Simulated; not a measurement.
# Mn3AlC: energy against volume, part 4 of 4

Aim, for Mn3AlC: follow energy and moments against volume.

DFT PBE, scalar-relativistic, plane waves, PAW. Earlier steps stand in the parts before.

## 9. V/V0 = 1.18, start: ferromagnetic

File input.yaml:

```yaml
crystal:
  lattice:
    - [4.1854082801, 0.0, 0.0]
    - [0.0, 4.1854082801, 0.0]
    - [0.0, 0.0, 4.1854082801]
  atoms:
    - { symbol: Mn, position: [0.0, 0.5, 0.5], spin: 4.0 }
    - { symbol: Mn, position: [0.5, 0.5, 0.0], spin: 4.0 }
    - { symbol: Mn, position: [0.5, 0.0, 0.5], spin: 4.0 }
    - { symbol: Al, position: [0.0, 0.0, 0.0] }
    - { symbol: C, position: [0.5, 0.5, 0.5] }
basis:
  ecutwfc: 420
kpoints:
  mp_grid: { grid: [10, 10, 10] }
hamiltonian:
  xc: pbe
scf:
  occupations: { method: gaussian, width: 0.1 }
  lower_state_search: "off"
output:
  forces: true
  stress: true
  eigenvalues: true
  populations: true
magnetization:
  spin_polarized: true
```

On the command line:

```
$ dft run input.yaml --threads 1 --pin off --max-ram 2560MiB --backend cpu --events-out ev --progress --plain --runs-dir out
```

The log of the run:

```text
Warning: RAYON_NUM_THREADS=1 ignored (pool sized by the plan → 1); use --threads N
Engine: dft, x86_64-unknown-linux-gnu
Pseudopotentials: kind: paw
Pseudopotential: Mn, paw, valence charge 15, recommended cutoff 420 eV (normal), Mn.paw
Pseudopotential: Al, paw, valence charge 3, recommended cutoff 420 eV (normal), Al.paw
Pseudopotential: C, paw, valence charge 4, recommended cutoff 420 eV (normal), C.paw
Functional definition: PBE
  parameter kappa = 0.804
  parameter beta = 0.06672455060314922
  exchange = pbe_x(kappa = kappa, mu = beta*pi^2/3)
  correlation = pbe_c(beta = beta)
Crystal: 5 atoms, lattice volume = 73.318 Å³
Basis set: ecut = 420 eV, 1365 PW (Γ), exchange–correlation on 60×60×60 points (8 copies of the dense FFT grid, shifted against one another)
Bands: 39, of which v1, the nominal top of the filled ones, is band 26 counted from 1 (25 counted from 0)
Symmetry: 48 space group operations
Space group: Pm-3m (ITA 221), of the structure as read, at distance tolerance 4.2e-5 Å
Magnetic group: BNS 221.92 (UNI 1594), of the structure as read, at distance tolerance 4.2e-5 Å
k-points: 56 of 1000
Non-local potential: Mn, projectors of the file, l = 0: 3, l = 1: 2, l = 2: 3, l = 3: 1
Non-local potential: Al, projectors of the file, l = 0: 2, l = 1: 2, l = 2: 1
Non-local potential: C, projectors of the file, l = 0: 2, l = 1: 2, l = 2: 1
PAW form: soft (Blöchl's): semilocal exchange-correlation on the pseudo side does not see the compensation charge
PAW one-centre angular grid: Mn, 590 points (default); XC on 64 Gauss nodes
PAW one-centre angular grid: Al, 110 points (default); XC on 64 Gauss nodes
PAW one-centre angular grid: C, 110 points (default); XC on 64 Gauss nodes
Initial density: superposition of atomic densities (chi_scale 0.1, normalization cell, long waves kept (reshape's long-wave potential 0.01 eV rms))
Starting moments: Σ|m| = 12 μB on 3 of 5 sites
Initial wavefunctions: pseudopotential atomic-orbital guess
Functional: x = pbe(κ = 0.804, μ = 0.2195149727645171), c = pbe(β = 0.06672455060314922)
SCF iter   1: F=—  HF=-12484.961469 eV  |F-HF|=—  |Δ(HF+E_count)|=         —  Δρ=4.94e-2 (↑2.91e-2 ↓4.94e-2)  dr2=4.78e0  dr2_m=3.79e-1  M=9.927 μB ∫|m|=10.745 μB  β_m=0.30  ethr=3.10e-3  ⟨swp⟩=5.9  Hψ=14805  notcnv=0
preconditioner: auto → Kerker (q_TF=auto, 2.576 Å⁻¹)  [metal: Δε(μ)=0.010 eV  Ē_g=7.150 eV  σ=0.100 eV  W_gap=0.06  n_scr=18 (ndim 8)  ℏωp=22.9 eV  f_vac=0.000  D(μ)=2.62/eV (n_scr^D=18)]
spin=Collinear: Kerker preconditioning applied to the charge; magnetization (m = ρ↑ − ρ↓) channel mixes plain (no charge-response kernel on spin).
SCF iter   2: F=—  HF=-12484.446203 eV  |F-HF|=—  |Δ(HF+E_count)|=   5.15e-1  Δρ=3.34e-2 (↑2.36e-2 ↓3.34e-2)  dr2=1.58e0  dr2_m=4.09e-1  M=9.864 μB ∫|m|=10.765 μB  β_m=0.30  ethr=3.10e-3  ⟨swp⟩=2.7  Hψ=7151  notcnv=0  defer=391
Mixer restart at iter 2: flushing history
spin-set hold released at iteration 2 (the charge has settled, or the pull on large starting moments outlasts its swing): the magnetisation degrees of freedom join the quasi-Newton model from the next iteration; the mixer history was flushed
SCF iter   3: F=—  HF=-12484.358314 eV  |F-HF|=—  |Δ(HF+E_count)|=   8.79e-2  Δρ=2.48e-2 (↑2.02e-2 ↓2.48e-2)  dr2=7.31e-1  dr2_m=2.81e-1  M=9.724 μB ∫|m|=10.680 μB  β_m=0.65  ethr=3.05e-3  ⟨swp⟩=2.0  Hψ=4894  notcnv=0  defer=391
SCF iter   4: F=—  HF=-12484.320349 eV  |F-HF|=—  |Δ(HF+E_count)|=   3.80e-2  Δρ=7.44e-3 (↑3.84e-3 ↓7.44e-3)  dr2=5.98e-2  dr2_m=1.34e-2  M=9.271 μB ∫|m|=10.417 μB  β_m=0.71  ethr=1.41e-3  ⟨swp⟩=2.3  Hψ=6321  notcnv=0  defer=389
SCF iter   5: F=—  HF=-12484.321171 eV  |F-HF|=—  |Δ(HF+E_count)|=   8.22e-4  Δρ=7.63e-3 (↑7.63e-3 ↓3.14e-3)  dr2=6.51e-2  dr2_m=3.82e-3  M=9.182 μB ∫|m|=10.345 μB  β_m=0.57  ethr=1.15e-4  ⟨swp⟩=2.6  Hψ=7712  notcnv=0  defer=400
SCF iter   6: F=—  HF=-12484.308929 eV  |F-HF|=—  |Δ(HF+E_count)|=   1.22e-2  Δρ=8.98e-4 (↑8.98e-4 ↓6.58e-4)  dr2=1.02e-3  dr2_m=1.20e-4  M=9.149 μB ∫|m|=10.329 μB  β_m=0.77  ethr=1.15e-4  ⟨swp⟩=2.1  Hψ=6483  notcnv=0  defer=404
SCF iter   7: F=—  HF=-12484.308771 eV  |F-HF|=—  |Δ(HF+E_count)|=   1.58e-4  Δρ=3.25e-4 (↑3.25e-4 ↓2.57e-4)  dr2=2.36e-4  dr2_m=4.86e-6  M=9.150 μB ∫|m|=10.324 μB  β_m=0.89  ethr=1.96e-6  ⟨swp⟩=2.0  Hψ=5430  notcnv=0  defer=404
SCF iter   8: F=—  HF=-12484.308744 eV  |F-HF|=—  |Δ(HF+E_count)|=   2.68e-5  Δρ=1.54e-4 (↑1.54e-4 ↓6.67e-5)  dr2=3.20e-5  dr2_m=1.76e-6  M=9.149 μB ∫|m|=10.323 μB  β_m=0.93  ethr=4.53e-7  ⟨swp⟩=2.0  Hψ=4346  notcnv=0  defer=404
SCF iter   9: F=—  HF=-12484.308817 eV  |F-HF|=—  |Δ(HF+E_count)|=   7.33e-5  Δρ=3.91e-5 (↑2.47e-5 ↓3.91e-5)  dr2=2.38e-6  dr2_m=5.34e-8  M=9.150 μB ∫|m|=10.323 μB  β_m=0.96  ethr=6.16e-8  ⟨swp⟩=2.2  Hψ=5708  notcnv=0  defer=404
iter 10 met the thresholds in force, and the SCF goes on: an eigenvalue changes by 0.57 meV, over its tolerance of 0.50 meV (output.eigenvalues, Limitations)
SCF iter  10: F=-12484.308817 eV  HF=-12484.308817 eV  |F-HF|=3.59e-8  |Δ(HF+E_count)|=   1.97e-7  Δρ=8.05e-6 (↑8.05e-6 ↓2.45e-6)  dr2=4.74e-8  dr2_m=1.12e-8  M=9.150 μB ∫|m|=10.323 μB  β_m=0.98  ethr=1.92e-10  ⟨swp⟩=8.9  Hψ=19454  notcnv=0
SCF iter  11: F=-12484.308817 eV  HF=-12484.308817 eV  |F-HF|=3.58e-9  |Δ(HF+E_count)|=   4.92e-9  Δρ=2.66e-6 (↑2.66e-6 ↓8.25e-7)  dr2=4.56e-9  dr2_m=1.44e-9  M=9.151 μB ∫|m|=10.324 μB  ethr=9.11e-11  ⟨swp⟩=2.0  Hψ=11665  notcnv=0
SCF 1 converged in 11 iterations: F = -12484.308817 eV  dr2 = 4.56e-9
SCF converged after 11 iterations
an eigenvalue changed by more than its tolerance at an iteration that met the thresholds in force, so the SCF went on 1 time: the last check found none over its tolerance
Magnetization: 9.1505 μB (30.5753 up, 21.4247 down)
Absolute magnetization: 10.3236 μB (∫|ρ↑−ρ↓|, with the PAW one-centre terms)
Spin contamination: 0.3090 ħ² per cell (⟨S²⟩ above its minimum at these occupations)
Per-site moments (μB) at R_I (Å): [(2.8553813122229035, 0.8632404577706251), (2.8553813122229035, 0.8632404577706251), (2.855381312222905, 0.8632404577706251), (-0.22319643304400125, 1.2208063629683772), (-0.21704591655900576, 0.8632404577706251)]
Free energy (F): -12484.308817 eV
Harris-Foulkes:  -12484.308817 eV  (|F-HF|=3.58e-9)
Internal energy: -12484.288007 eV  (E = F + TS)
E sigma→0 (E₀):  -12484.298412 eV
Entropy (-TS):   -0.020810 eV (-4.162 meV/atom)
Fermi energy:    11.337065 eV
--- Per-component energies (eV) ---
  E_band       = -844.209420
  E_kinetic    = 1009.114595
  E_local      = -7282.849418  (includes V_loc(G=0)·N_el)
  E_nonlocal   = 771.762559
  E_hartree    = 3045.105300
  E_xc         = -421.537813
  E_vxc        = -515.315503  (∫ρ·V_xc dr)
  E_paw        = -4473.477665  (= ΣΔE_a)
  E_vpaw       = -917.125586  (= ΣTr[D̂ρ^β])
  E_aug_tail   = -0.000026  (compensation charges beyond the density's cutoff)
  E_ewald      = -5132.405539
  E_smearing   = -0.020810  (= −TS)
  E_closure    = 0.000000  (closes the sum)
  Σ components = -12484.308817   (vs F -12484.308817, Δ=0.00e0)
--- Forces (eV/Å), atoms counted from 1 ---
  atom   1  Mn     0.00000000     0.00000000     0.00000000
  atom   2  Mn     0.00000000     0.00000000    -0.00000000
  atom   3  Mn    -0.00000000    -0.00000000    -0.00000000
  atom   4  Al     0.00000000     0.00000000     0.00000000
  atom   5  C      0.00000000     0.00000000     0.00000000
  max |Σ_I F_I| component: 8.15e-29 eV/Å
--- Stress (GPa, compression-positive) ---
      -19.706952      -0.000000       0.000000
       -0.000000     -19.706952       0.000000
        0.000000       0.000000     -19.706952
  P = ⅓ Tr σ = -19.7070 GPa (-197.070 kbar)
--- Band table (eV; the first three rows and the last of 112) ---
  k-point 0 ↑: bands = ["-69.5576", "-69.5422", "-69.5422", "-38.3379", "-38.3379", "-38.3379", "-38.3094", "-38.3094", "-38.3094", "-38.2232", "-38.2232", "-38.2232", "-0.7888", "4.3623", "7.9131", "7.9131", "7.9131", "7.9374", "7.9374", "8.4386", "8.4386", "8.4386", "9.4149", "9.4149", "9.4149", "9.7562", "9.7562", "10.1596", "10.3520", "10.3520", "10.3520", "12.8089", "13.7548", "13.7548", "13.7548", "15.2642", "15.2642", "18.6923", "20.6774"]
  k-point 1 ↑: bands = ["-69.5573", "-69.5425", "-69.5422", "-38.3369", "-38.3369", "-38.3365", "-38.3097", "-38.3097", "-38.3095", "-38.2246", "-38.2238", "-38.2238", "-0.7366", "4.4023", "7.7501", "7.8630", "7.8630", "7.9308", "7.9894", "8.2608", "8.4042", "8.4042", "9.3952", "9.4454", "9.4454", "9.7581", "9.7853", "10.1282", "10.3521", "10.4292", "10.4292", "12.8245", "13.6193", "13.8197", "13.8197", "15.2914", "15.6770", "18.9651", "20.0519"]
  k-point 2 ↑: bands = ["-69.5563", "-69.5435", "-69.5422", "-38.3343", "-38.3343", "-38.3328", "-38.3105", "-38.3105", "-38.3096", "-38.2286", "-38.2256", "-38.2256", "-0.5919", "4.4951", "7.1956", "7.7403", "7.7403", "7.9797", "8.0846", "8.1368", "8.3359", "8.3359", "9.3411", "9.4858", "9.4858", "9.6475", "9.7618", "10.0368", "10.3522", "10.6506", "10.6506", "12.8702", "13.4508", "13.9897", "13.9897", "15.3765", "16.6224", "19.1188", "19.1188"]
  k-point 55 ↓: bands = ["-66.1121", "-66.1121", "-66.1121", "-35.2051", "-35.0680", "-35.0680", "-34.8689", "-34.8689", "-34.8689", "-34.7922", "-34.7922", "-34.7922", "0.9391", "6.0919", "6.0919", "6.0919", "6.5701", "9.3596", "9.3596", "9.3596", "11.2113", "11.2113", "11.2113", "11.8363", "11.8363", "11.8363", "12.7105", "12.7105", "13.4879", "13.4879", "13.4879", "14.0803", "14.6451", "14.6451", "14.6451", "19.6551", "19.6551", "19.6551", "21.0616"]
--- Löwdin populations: 5 sites ---
  site symbol       q [e]    m [muB]
     0     Mn     14.2447     3.3132
     1     Mn     14.2447     3.3132
     2     Mn     14.2447     3.3132
     3     Al      3.8728    -0.4574
     4      C      5.0045    -0.3126
  spilling = 0.007471 (of n_electrons = 52.000000)
```

Run time: 16 s. Hardware: 1 thread of INTEL XEON PLATINUM 8581C at 2.10GHz (Emerald Rapids), shared host; peak memory 0.55 GiB.

Read-out: -2496.8597 eV/atom at zero smearing, pressure -19.71 GPa and no gap on the mesh. Site moments in spheres: Mn +2.86 (×3), Al -0.22, C -0.22 μB; cell moment 9.15 μB.

## 10. What the volume changes

The cell is scaled evenly at fixed fractional positions; V0 is the volume of the base cell. Start: ferromagnetic. Site moments are spin moments in atom-centred spheres that scale with the neighbour distance.

```
V/V0  energy above the lowest (meV/atom)  pressure (GPa)  cell moment (μB)                 site moments (μB)
0.80                                71.2            26.3              3.41            Mn +0.99 (×3), C -0.07
0.86                                0.00             5.7              3.74  Mn +1.11 (×3), Al -0.06, C -0.09
0.92                                8.47            -8.2              4.11  Mn +1.25 (×3), Al -0.08, C -0.11
0.96                                45.0           -13.5              4.82  Mn +1.49 (×3), Al -0.11, C -0.14
1.00                                84.5           -15.1              6.09  Mn +1.91 (×3), Al -0.15, C -0.18
1.04                                 138           -18.7              6.44  Mn +2.04 (×3), Al -0.17, C -0.20
1.10                                 211           -16.3              8.48  Mn +2.63 (×3), Al -0.19, C -0.21
1.18                                 324           -19.7              9.15  Mn +2.85 (×3), Al -0.22, C -0.22
```

## 11. Outcome

The summary covers parts 1 to 4.

| quantity | value |
| --- | --- |
| lowest point, start “ferromagnetic” | V/V0 = 0.86 |

**Reading.** For the start “ferromagnetic” the lowest point lies at V/V0 = 0.86. The pressure passes through zero near V/V0 = 0.885, about 10.99 Å³/atom. The largest site moment goes from 0.99 μB at the smallest volume to 2.85 μB at the largest, growing as the bands narrow. The listed cell is far from this method's equilibrium (-15.1 GPa, forces up to 0.00 eV/Å), so its values are not those of the relaxed crystal.
